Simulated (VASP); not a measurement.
# ZnS in VASP: one cell, several levels of theory

What does VASP give for zincblende ZnS, the cell held fixed? Runs: PBE, r2SCAN.

The runs shown are made with VASP 6.6.1. PAW datasets, plane waves. The values are computed, spin-unpolarised, and not measurements.

**Measured values to compare with.**

X-ray diffraction on polycrystalline, (111)-oriented films evaporated onto glass gives an average cubic lattice constant of $0.5407$ nm [2]. Zn K-edge EXAFS on a commercial powder gives a first-shell Zn–S distance of $2.34$ Å [6], which matches the bond length implied by that lattice constant.

Two optical gaps come from Tauc plots of thin films: $3.75$ eV at room temperature for a film made by decomposing a spin-coated xanthate at 250 °C, which its source regards as the expected bulk value [3], and $3.54$ eV for the evaporated films [2]. The usual room-temperature gap is about $3.7$ eV, so the second is somewhat low.

At the Zn K edge, a ground natural sphalerite has its first-derivative edge energy at $9662.0$ eV, with the Zn foil set to 9659 eV [4]. An Fe-bearing natural crystal with ZnO and ZnCO$_3$ inclusions shows features at $9662.6$ and $9665.2$ eV, assigned mainly to ZnS by comparison with reference spectra [5]. Their separation, $2.6$ eV, is less sensitive to the energy calibration than the absolute positions, but the upper feature shifts to higher energy at some spots of the crystal.

Photoemission gives a Zn $2p_{3/2}$ binding energy of $1022.2$ eV and a $2p$ spin–orbit splitting of $23.2$ eV [3]. Cd lines are reported alongside them, so both values may belong to a mixed Cd–Zn sulfide film.

The most doubtful value is the formation enthalpy at 298 K, $-190.7 \pm 0.8$ kJ/mol, from dissolution calorimetry on bulk pieces [1]. The reference value listed in the same source is $-207 \pm 4$ kJ/mol, a discrepancy far beyond the quoted uncertainties.

Sources

[1] "Observation of Negative Surface and Interface Energies of Quantum Dots" (2022, arXiv:2210.16616)
[2] "Effect of the Source toSubstrate Distance on Structural, Optoelectronic, and Thermoelectric Properties of Zinc Sulfide Thin Films" (2024, arXiv:2404.02404)
[3] "The deposition of thin films of cadmium zinc sulfide Cd1−xZnxS at 250 °C from spin-coated xanthato complexes: a potential route to window layers for photovoltaic cells" (2017, doi:10.1007/s10853-017-1872-1)
[4] "Zinc K-edge XANES spectroscopy of mineral and organic standards" (2019, doi:10.1107/S160057751900540X)
[5] "Combined micro X-ray absorption and fluorescence spectroscopy to map phases of complex systems: the case of sphalerite" (2019, doi:10.1038/s41598-019-55347-9)
[6] "The Critical Role of Thioacetamide Concentration in the Formation of ZnO/ZnS Heterostructures by Sol-Gel Process" (2018, doi:10.3390/nano8020055)

Compared below:

From a printed reference work, data compilation, for a bulk crystal of ZnS at 2 K: band gap 3.839 eV.

How close the calculation comes is told below.

## 1. The cell

The cell comes from an earlier relaxation with r2SCAN in another program.

It is cubic, F-43m (No. 216); conventional cell a = 5.388 Å, 19.55 Å³ an atom. Near Zn stand 4 S at 2.33 Å; near S stand 4 Zn at 2.33 Å.

The structure in full:

```cif
data_structure
_symmetry_space_group_name_H-M 'F-43m'
_symmetry_Int_Tables_number 216
_cell_length_a 5.3882
_cell_length_b 5.3882
_cell_length_c 5.3882
_cell_angle_alpha 90.000
_cell_angle_beta 90.000
_cell_angle_gamma 90.000
_cell_volume 156.43
loop_
_atom_site_label
_atom_site_type_symbol
_atom_site_symmetry_multiplicity
_atom_site_Wyckoff_symbol
_atom_site_fract_x
_atom_site_fract_y
_atom_site_fract_z
_atom_site_occupancy
Zn1 Zn 4 a 0.00000 0.00000 0.00000 1
S1 S 4 d 0.25000 0.25000 0.75000 1
```

## 2. PBE

Contents of INCAR:

```
ENCUT = 520.000000
SIGMA = 0.020000
EDIFF = 1.00e-07
GGA = PE
PREC = Accurate
IBRION = -1
ISIF = 2
ISMEAR = -1
NBANDS = 16
NELM = 120
NSW = 0
LASPH = .TRUE.
LCHARG = .FALSE.
LWAVE = .FALSE.
LREAL = .FALSE.
```

Contents of KPOINTS:

```
KPOINTS created by Atomic Simulation Environment
0
Gamma
8 8 8
0 0 0
```

Contents of KPOINTS_OPT:

```
special points
6
Reciprocal
0.0000000000 0.0000000000 0.0000000000 1
-0.5000000000 -0.5000000000 0.0000000000 1
-0.3750000000 -0.3750000000 0.2500000000 1
-0.3750000000 0.0000000000 0.3750000000 1
0.0000000000 0.0000000000 0.5000000000 1
-0.5000000000 -0.2500000000 0.2500000000 1
```

Contents of POSCAR:

```
Zn S
 1.0000000000000000
     0.0000000000000000    2.6940858315445904    2.6940858315445904
     2.6940858315445904    0.0000000000000000    2.6940858315445904
     2.6940858315445904    2.6940858315445904    0.0000000000000000
 Zn  S
   1   1
Cartesian
  0.0000000000000000  0.0000000000000000  0.0000000000000000
  1.3470429157722950  1.3470429157722950  1.3470429157722950
```

The run uses the recommended PBE PAW datasets (18 valence electrons a neutral cell).

Run with:

```console
mpirun -np 1 vasp_std
```

Standard output, without the iteration lines:

```text
POSCAR found type information on POSCAR ZnS
 POSCAR found :  2 types and       2 ions
 LDA part: xc-table for (Slater+PW92), standard interpolation
 POSCAR, INCAR and KPOINTS ok, starting setup
 FFT: planning ... GRIDC
 FFT: planning ... GRID_SOFT
 FFT: planning ... GRID
 WAVECAR not read
 entering main loop
 Start KPOINTS_OPT (optional k-point list driver)
k-point batch [1-6\6]
```

OSZICAR:

```text
N       E                     dE             d eps       ncg     rms          rms(c)
DAV:   1     0.894007400444E+02    0.89401E+02   -0.89739E+03   928   0.134E+03
DAV:   2    -0.138026560336E+01   -0.90781E+02   -0.84379E+02  1064   0.260E+02
DAV:   3    -0.720942811656E+01   -0.58292E+01   -0.58067E+01  1168   0.638E+01
DAV:   4    -0.726945049271E+01   -0.60022E-01   -0.60013E-01  1160   0.678E+00
DAV:   5    -0.727017713569E+01   -0.72664E-03   -0.72664E-03  1160   0.704E-01    0.699E+00
DAV:   6    -0.686349642289E+01    0.40668E+00   -0.73680E-01  1384   0.301E+01    0.546E+00
DAV:   7    -0.684280980574E+01    0.20687E-01   -0.25191E-01  1120   0.455E+00    0.275E+00
DAV:   8    -0.684208760963E+01    0.72220E-03   -0.51765E-03  1200   0.900E-01    0.720E-01
DAV:   9    -0.684231981589E+01   -0.23221E-03   -0.12813E-03  1136   0.285E-01    0.975E-02
DAV:  10    -0.684249088094E+01   -0.17107E-03   -0.24161E-04  1096   0.124E-01    0.450E-02
DAV:  11    -0.684248062801E+01    0.10253E-04   -0.32480E-05  1136   0.604E-02    0.819E-03
DAV:  12    -0.684248101567E+01   -0.38765E-06   -0.34603E-06  1176   0.178E-02    0.446E-03
DAV:  13    -0.684248131788E+01   -0.30221E-06   -0.73675E-07  1088   0.584E-03    0.275E-03
DAV:  14    -0.684248128728E+01    0.30602E-07   -0.19768E-08   944   0.305E-03
   1 F= -.68424813E+01 E0= -.68424813E+01  d E =-.805562E-11
       N       E                     dE             ncg
DAV:   1     0.821208727940E+03   -0.31494E+04      192
DAV:   2     0.247196171115E+03   -0.57401E+03      232
DAV:   3     0.209025148661E+03   -0.38171E+02      264
DAV:   4     0.208675409609E+03   -0.34974E+00      224
DAV:   5     0.208671797871E+03   -0.36117E-02      256
DAV:   6     0.208671735805E+03   -0.62066E-04      240
DAV:   7     0.208671734501E+03   -0.13039E-05      264
DAV:   8     0.208671734473E+03   -0.28044E-07      192
```

The lines after F= are the extra pass for the points of KPOINTS_OPT, at fixed density; their E is not a total energy.

From OUTCAR:

```text
k-points           NKPTS =     29   k-points in BZ     NKDIM =     29   number of bands    NBANDS=     16

   NELECT =      18.0000    total number of electrons

   dimension x,y,z NGX =    28 NGY =   28 NGZ =   28
   dimension x,y,z NGXF=    56 NGYF=   56 NGZF=   56

  energy-cutoff  :      520.00
  volume of cell :       39.11
      direct lattice vectors                 reciprocal lattice vectors
     0.000000000  2.694085832  2.694085832    -0.185591711  0.185591711  0.185591711
     2.694085832  0.000000000  2.694085832     0.185591711 -0.185591711  0.185591711
     2.694085832  2.694085832  0.000000000     0.185591711  0.185591711 -0.185591711

 k-points in reciprocal lattice and weights: KPOINTS created by Atomic Simulation Env
   0.00000000  0.00000000  0.00000000       0.002
   0.12500000  0.00000000  0.00000000       0.016
   0.25000000  0.00000000  0.00000000       0.016
   0.37500000  0.00000000  0.00000000       0.016
   0.50000000  0.00000000  0.00000000       0.008
   0.12500000  0.12500000  0.00000000       0.012
   0.25000000  0.12500000  0.00000000       0.047
   0.37500000  0.12500000  0.00000000       0.047
[... 21 more k-points ...]

 E-fermi :   2.5942

 k-point     1 :       0.0000    0.0000    0.0000
  band No.  band energies     occupation
      1     -11.0127      2.00000
      2      -4.1849      2.00000
      3      -4.1849      2.00000
      4      -4.1849      2.00000
      5      -3.6761      2.00000
      6      -3.6761      2.00000
      7       2.1893      2.00000
      8       2.1893      2.00000
      9       2.1893      2.00000
     10       4.3426      0.00000
     11       8.5797      0.00000
     12       8.5797      0.00000
     13       8.5797      0.00000
     14      13.9624      0.00000
     15      13.9624      0.00000
     16      14.1103      0.00000

 k-point     2 :       0.1250    0.0000    0.0000
  band No.  band energies     occupation
      1     -10.8941      2.00000
      2      -4.1844      2.00000
      3      -4.1635      2.00000
      4      -4.1635      2.00000
      5      -3.6778      2.00000
      6      -3.6778      2.00000
      7       1.0693      2.00000
      8       2.0396      2.00000
      9       2.0396      2.00000
     10       5.1609      0.00000
     11       8.4938      0.00000
     12       8.8364      0.00000
     13       8.8364      0.00000
     14      13.3668      0.00000
     15      13.3668      0.00000
     16      14.8966      0.00000

 k-point     3 :       0.2500    0.0000    0.0000
  band No.  band energies     occupation
      1     -10.5842      2.00000
      2      -4.1388      2.00000
      3      -4.1166      2.00000
      4      -4.1166      2.00000
      5      -3.6746      2.00000
      6      -3.6746      2.00000
      7      -0.6637      2.00000
      8       1.7138      2.00000
      9       1.7138      2.00000
     10       5.6924      0.00000
     11       9.1541      0.00000
     12       9.2095      0.00000
     13       9.2095      0.00000
     14      13.1683      0.00000
     15      13.1683      0.00000
     16      14.4248      0.00000

 k-point     4 :       0.3750    0.0000    0.0000
  band No.  band energies     occupation
      1     -10.2316      2.00000
      2      -4.0795      2.00000
      3      -4.0795      2.00000
      4      -3.9214      2.00000
      5      -3.6573      2.00000
      6      -3.6573      2.00000
      7      -2.2026      2.00000
      8       1.4236      2.00000
      9       1.4236      2.00000
     10       5.5990      0.00000
     11       9.1949      0.00000
     12       9.1949      0.00000
     13      10.4918      0.00000
     14      14.0690      0.00000
     15      14.2860      0.00000
     16      14.2860      0.00000

 k-point     5 :       0.5000    0.0000    0.0000
  band No.  band energies     occupation
      1     -10.0694      2.00000
      2      -4.0678      2.00000
      3      -4.0678      2.00000
      4      -3.6451      2.00000
      5      -3.6451      2.00000
      6      -3.4709      2.00000
      7      -3.1597      2.00000
      8       1.3108      2.00000
      9       1.3108      2.00000
     10       5.5175      0.00000
     11       9.1113      0.00000
     12       9.1113      0.00000
     13      11.1001      0.00000
     14      14.3988      0.00000
     15      15.6204      0.00000
     16      15.6204      0.00000

 k-point     6 :       0.1250    0.1250    0.0000
  band No.  band energies     occupation
      1     -10.8546      2.00000
      2      -4.2058      2.00000
      3      -4.1452      2.00000
      4      -4.1452      2.00000
      5      -3.6931      2.00000
      6      -3.6648      2.00000
      7       1.1209      2.00000
      8       1.7740      2.00000
      9       1.7740      2.00000
     10       5.5253      0.00000
     11       7.8673      0.00000
     12       9.2183      0.00000
     13       9.2183      0.00000
     14      12.2771      0.00000
     15      14.1640      0.00000
     16      15.4143      0.00000

 k-point     7 :       0.2500    0.1250    0.0000
  band No.  band energies     occupation
      1     -10.6076      2.00000
      2      -4.1978      2.00000
      3      -4.0955      2.00000
      4      -4.0948      2.00000
      5      -3.7011      2.00000
      6      -3.6544      2.00000
      7      -0.1797      2.00000
      8       1.3899      2.00000
      9       1.4675      2.00000
     10       6.2562      0.00000
     11       7.7623      0.00000
     12       9.6055      0.00000
     13       9.7883      0.00000
     14      11.9223      0.00000
     15      14.1447      0.00000
     16      15.9123      0.00000

 k-point     8 :       0.3750    0.1250    0.0000
  band No.  band energies     occupation
      1     -10.2639      2.00000
      2      -4.1146      2.00000
      3      -4.0513      2.00000
      4      -3.9958      2.00000
      5      -3.6748      2.00000
      6      -3.6422      2.00000
      7      -1.6832      2.00000
      8       1.0427      2.00000
      9       1.1155      2.00000
     10       6.3009      0.00000
     11       8.4804      0.00000
     12       9.7960      0.00000
     13       9.8809      0.00000
     14      13.1353      0.00000
     15      14.9111      0.00000
     16      15.3006      0.00000

[... the tables of k-points 9 to 29 left out ...]

  Total        0.5987188      0.5987188      0.5987188      0.0000000      0.0000000      0.0000000
  in kB       24.5284007     24.5284007     24.5284007      0.0000000      0.0000000      0.0000000
  external PRESSURE =      24.5284007 kB  Pullay stress =       0.0000000 kB

 POSITION                                       TOTAL-FORCE (eV/Angst)
 -----------------------------------------------------------------------------------
      0.00000      0.00000      0.00000         0.000000      0.000000      0.000000
      1.34704      1.34704      1.34704        -0.000000     -0.000000     -0.000000
 -----------------------------------------------------------------------------------
    total drift:                                0.000001      0.000001      0.000001

  FREE ENERGIE OF THE ION-ELECTRON SYSTEM (eV)
  ---------------------------------------------------
  free  energy   TOTEN  =        -6.8424812873 eV

  energy  without entropy=       -6.8424812873  energy(sigma->0) =       -6.84248129
```

It took 20 s on 1 MPI rank of Intel Xeon Platinum 8488C, shared host; peak memory 0.17 GiB.

The levels at the points of KPOINTS_OPT are read from vasprun.xml.

Near the gap, in eV above the top of the last filled band v; c is the band after it:

```
point    v−1      v     c   c+1
    Γ   0.00   0.00  2.15  6.39
    X  -2.25  -2.25  3.39  4.07
    U  -3.15  -1.83  4.12  5.99
    K  -3.15  -1.83  4.12  5.99
    L  -0.88  -0.88  3.33  6.92
    W  -2.79  -2.75  5.70  6.08
```

Gap with PBE: 2.15 eV, direct (Γ). Pressure: 2.45 GPa; the forces vanish within 0.01 eV/Å.

(Part 1 of 2 ends here.)
